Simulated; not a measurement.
# ZnGa2Se4: the band gap up the ladder of functionals

One table from this session's results is given with a row withheld; the runs are named, their logs left out.

Code: an electronic-structure code. PAW datasets, plane waves. The values are computed, spin-unpolarised, and not measurements.

### Starting point

The cell was relaxed beforehand with r2SCAN.

It is tetragonal, I-4 (No. 82); conventional cell a = 5.567 Å, c = 10.936 Å, 24.21 Å³ an atom. Near Zn stand 4 Se at 2.47 Å; near Ga stand 4 Se at 2.42 Å; near Se stand 2 Ga at 2.42 Å and 1 Zn at 2.47 Å.

The structure in full:

```
Zn Ga Se
1.0
    -2.78333    2.78333    5.46814
     2.78333   -2.78333    5.46814
     2.78333    2.78333   -5.46814
Zn Ga Se
1 2 4
Direct
  0.50000 0.50000 0.00000
  0.25000 0.75000 0.50000
  0.00000 0.00000 0.00000
  0.63156 0.12479 0.02082
  0.87521 0.89603 0.50677
  0.10397 0.61074 0.97918
  0.38926 0.36844 0.49323
```

Set-up of the first run:

input.yaml reads:

```yaml
crystal:
  lattice:
    - [-2.7833335413, 2.7833335413, 5.4681413419]
    - [2.7833335413, -2.7833335413, 5.4681413419]
    - [2.7833335413, 2.7833335413, -5.4681413419]
  atoms:
    - { symbol: Zn, position: [0.5, 0.5, 0.0] }
    - { symbol: Ga, position: [0.25, 0.75, 0.5] }
    - { symbol: Ga, position: [0.0, 0.0, 0.0] }
    - { symbol: Se, position: [0.6315567428, 0.1247892529, 0.0208179613] }
    - { symbol: Se, position: [0.8752107471, 0.8960287084, 0.5067674898] }
    - { symbol: Se, position: [0.1039712916, 0.6107387814, 0.9791820387] }
    - { symbol: Se, position: [0.3892612186, 0.3684432572, 0.4932325102] }
kpoints:
  mp_grid: { grid: [6, 6, 6] }
  band_path:
    path:
      - [[0.0, 0.0, 0.0], [-1.528041146742e-18, 1.528041146742e-18, 0.5], [0.25, 0.25, 0.25], [-1.862869359885e-17, 0.5, 1.862869359885e-17], [0.0, 0.0, 0.0], [0.5, 0.5, -0.5], [0.3147725584384, 0.6852274415616, -0.3147725584384]]
      - [[-0.3147725584384, 0.3147725584384, 0.3147725584384], [0.0, 0.0, 0.0]]
      - [[-1.528041146742e-18, 1.528041146742e-18, 0.5], [-0.1295451168767, 0.1295451168767, 0.5]]
      - [[0.5, 0.5, -0.1295451168767], [0.5, 0.5, -0.5]]
    npoints: 10
hamiltonian:
  xc: pbe
scf:
  occupations: { method: fermi_dirac, width: 0.02 }
  n_extra_bands: 5
output:
  forces: true
  stress: true
  eigenvalues: true
  write_density: true
  write_potential: true
  elf: true
  volumetric_format: npy
```

On the command line:

```
$ dft run input.yaml --threads 4 --pin off --max-ram 5529MiB --backend cpu --events-out ev --progress --plain --runs-dir out
```

Steps of the session up to this table: Band structure with PBE; Single point with r2SCAN; Single point with HSE06; PBE+SOC at the same geometry; PBE0.

One table of the session follows, with a row left open; its other results are not shown here.

```
  level  gap (eV)
    PBE      1.54
 r2SCAN      2.04
  HSE06      2.52
PBE+SOC         ?
   PBE0      3.15
```

Q: Estimate the row for PBE+SOC from the others.

The run gave: gap (eV): 1.41. In the column «gap (eV)» it is the lowest.

Meshes: PBE 6×6×6, r2SCAN 6×6×6, HSE06 4×4×4, PBE+SOC 6×6×6, PBE0 4×4×4

In words: PBE+SOC gives the least gap, 1.41 eV, and PBE0 the largest, 3.15 eV. Against HSE06, PBE is short by 0.98 eV, at 61 % of it, and r2SCAN 81 %. PBE0 lies 0.63 eV above HSE06, which differs from it by screening the long-range exchange.

To keep in mind: Warnings in the runs' records: stress exchange threshold loose, stress scf threshold loose.

Timing: 5 timed runs behind this (inputs of 7 atoms) took 22 s to 4 min of wall time each (median 1.9 min), on 4 threads of Arm Neoverse V1. Of these: PBE band structure, 22 s; r2SCAN single point, 27 s; HSE06 single point, 3.9 min; PBE0 single point, 4 min. This isn't a like-for-like benchmark. The hosts were shared, so the times are rough. The program was a development build.
